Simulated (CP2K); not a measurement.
Input of a CP2K 2026.2 run:

The input ni3sn_scf.inp:

```
&GLOBAL
  PROJECT ni3sn_scf
  RUN_TYPE ENERGY_FORCE
  PRINT_LEVEL LOW
&END GLOBAL
&FORCE_EVAL
  METHOD QS
  STRESS_TENSOR ANALYTICAL
  &DFT
    BASIS_SET_FILE_NAME BASIS_MOLOPT_UZH
    BASIS_SET_FILE_NAME BASIS_MOLOPT_UCL
    POTENTIAL_FILE_NAME POTENTIAL_UZH
    UKS T
    MULTIPLICITY 5
    &MGRID
      CUTOFF 600
      REL_CUTOFF 60
      NGRIDS 4
    &END MGRID
    &QS
      METHOD GPW
      EPS_DEFAULT 1.0E-10
    &END QS
    &KPOINTS
      SCHEME MONKHORST-PACK 8 8 8
      GAMMA_CENTERED T
      SYMMETRY T
      SYMMETRY_BACKEND SPGLIB
    &END KPOINTS
    &SCF
      SCF_GUESS ATOMIC
      EPS_SCF 1.0E-6
      MAX_SCF 150
      ADDED_MOS 23 27
      CHOLESKY OFF
      EPS_EIGVAL 1.0E-7
      &DIAGONALIZATION ON
        ALGORITHM STANDARD
      &END DIAGONALIZATION
      &MIXING ON
        METHOD PULAY_MIXING
        ALPHA 0.4
        BETA 1.5
        NBUFFER 6
      &END MIXING
      &SMEAR ON
        METHOD GAUSSIAN
        SIGMA [eV] 0.05
      &END SMEAR
    &END SCF
    &XC
      &XC_FUNCTIONAL
        &GGA_X_RPBE
        &END GGA_X_RPBE
        &GGA_C_PBE
        &END GGA_C_PBE
      &END XC_FUNCTIONAL
    &END XC
    &PRINT
      &KPOINTS ON
      &END KPOINTS
      &MULLIKEN ON
      &END MULLIKEN
      &MO ON
        ENERGIES T
        OCCUPATION_NUMBERS T
        &EACH
          QS_SCF 0
        &END EACH
        ADD_LAST NUMERIC
      &END MO
    &END PRINT
  &END DFT
  &SUBSYS
    &CELL
      ABC 4.2284985515 4.2284985515 4.2284985515
      ALPHA_BETA_GAMMA 60.0000000006 60.0000000009 60.0000000008
      PERIODIC XYZ
    &END CELL
    &COORD
      SCALED
      Sn  0.0000000000 0.0000000000 0.0000000000
      Ni  0.7500000000 0.7500000000 0.7500000000
      Ni  0.2500000000 0.2500000000 0.2500000000
      Ni  0.5000000000 0.5000000000 0.5000000000
    &END COORD
    &KIND Sn
      BASIS_SET TZVP-MOLOPT-PBE-GTH-q4
      POTENTIAL GTH-PBE-q4
    &END KIND
    &KIND Ni
      BASIS_SET TZVP-MOLOPT-SR-GTH-q18
      POTENTIAL GTH-PBE-q18
      POTENTIAL_FILE_NAME GTH_POTENTIALS
      MAGNETIZATION 1.0
    &END KIND
    &PRINT
      &ATOMIC_COORDINATES ON
      &END ATOMIC_COORDINATES
      &CELL ON
      &END CELL
    &END PRINT
  &END SUBSYS
  &PRINT
    &FORCES ON
    &END FORCES
    &STRESS_TENSOR ON
    &END STRESS_TENSOR
  &END PRINT
&END FORCE_EVAL
```

Potentials or basis: POTENTIAL_UZH Sn GTH-PBE-q4; GTH_POTENTIALS Ni GTH-PBE-q18; TZVP-MOLOPT-PBE-GTH, TZVP-MOLOPT-SR-GTH basis.

Run with:

```sh
$ OMP_NUM_THREADS=1 cp2k.psmp -i ni3sn_scf.inp -o ni3sn_scf.out
```

Q: Estimate the Mulliken charges.

A: Sn +0.56; Ni -0.28, +0.00 e.

Q: What does it give for the pressure?

A: 2.5 GPa.

Caveat: the potentials were made for another functional, which shifts forces and pressure; the basis of atomic orbitals isn't converged, which shifts pressures, moduli and gaps.

The RPBE single point behind this (4 atoms in its input) took 7.7 min of wall time on one thread of Arm Neoverse V1. The host was shared with other jobs, which can slow a run.
